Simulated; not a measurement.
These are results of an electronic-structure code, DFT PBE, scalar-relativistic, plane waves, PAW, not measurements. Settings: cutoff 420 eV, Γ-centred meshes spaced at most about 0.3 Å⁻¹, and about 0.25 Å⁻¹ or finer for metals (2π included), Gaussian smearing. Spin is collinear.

All energies are static (0 K, no zero-point motion).

Task: Which of these relaxed structures of Co4Ge is the lowest in energy?
A.
(parallel moments up to 1.5 μB)
```
Ge Co
1.0
     3.76759    0.00000    0.00000
    -1.88379    3.26283    0.00000
     0.00000    0.00000    6.98354
Ge Co
1 4
Direct
  0.00000 0.00000 0.00000
  0.00000 0.00000 0.67752
  0.00000 0.00000 0.32248
  0.33333 0.66667 0.50000
  0.66667 0.33333 0.50000
```

B.
(parallel moments up to 1.6 μB)
```
Ge Co
1.0
     0.00000    3.30568    3.30568
     3.30568    0.00000    3.30568
     3.30568    3.30568    0.00000
Ge Co
1 4
Direct
  0.00000 0.00000 0.00000
  0.12506 0.62498 0.62498
  0.62498 0.12506 0.62498
  0.62498 0.62498 0.12506
  0.62498 0.62498 0.62498
```

C.
(parallel moments up to 1.5 μB)
```
Ge Co
1.0
     4.26709    0.00000    0.00000
     0.00000    4.26709    0.00000
     0.00000    0.00000    4.26709
Ge Co
1 4
Direct
  0.00000 0.00000 0.00000
  0.50000 0.00000 0.00000
  0.00000 0.50000 0.00000
  0.00000 0.00000 0.50000
  0.50000 0.50000 0.50000
```

Result: B. The next of these, A, lies 230 meV/atom higher. Forms: B F-43m; A P6/mmm; C Pm-3m. Counting Co atoms around Ge (those within 1.25 times the shortest such distance or 1.15 times the sum of covalent radii): B has Ge 12; A has Ge 2; C has Ge 6. All come from invented guesses. The lowest form computed isn't among them: it has Ge and Co ordered on fcc sites, space group R-3m (No. 166), 11.8 Å³/atom, is reached from a Materials Project cell and lies 0.34 eV/atom below the best shown. Even the lowest of the cells shown lies +0.48 eV/atom against the elements.

Another magnetic order may lie lower. Cells relaxed within their symmetry can be saddle points. Some structure types and database cells were kept out of the candidates from the start, so a known form may be missing.
